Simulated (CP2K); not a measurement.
Crystal: GaAs.

```
As Ga
1.0
     3.99777    0.00000    0.00000
     1.99888    3.46217    0.00000
     1.99888    1.15406    3.26417
As Ga
1 1
Cartesian
  5.9967 3.4622 2.4481
  0.0000 0.0000 0.0000
```

Base run:

| Quantity | Value |
| --- | --- |
| Program | CP2K 2026.2 |
| Functional | PBEsol |
| Potentials or basis | POTENTIAL_UZH As GTH-PBE-q5, Ga GTH-PBE-q13; TZVP-MOLOPT-PBE-GTH basis |
| Density cutoff | 6123 eV |
| k mesh | 8 × 8 × 8 |
| Occupations | fermi-dirac, width 0.05 eV |
| Spin | no spin polarisation |

Its results: band gap on the k mesh 0.38 eV, direct; pressure 1.7 GPa.

The run is repeated on the same cell with these changes: functional from PBEsol to RPBE. What comes out?

Band gap on the k mesh 0.57 eV, direct; pressure 5.1 GPa.

RPBE binds less tightly than PBEsol, so the same cell stands under more pressure.

Caveats: the potentials were made for another functional, which shifts forces and pressure; the basis of atomic orbitals isn't converged, which shifts pressures, moduli and gaps; the run breaks the cell's symmetry a little (some runs).

Wall times with 2 atoms in the input: PBEsol band structure, 41 s; RPBE band structure, 47 s. They ran on one thread of Arm Neoverse V2. Launch command: `OMP_NUM_THREADS=1 cp2k.psmp -i gaas_bands.inp -o gaas_bands.out`. This isn't a like-for-like benchmark. The hosts were shared with other jobs.
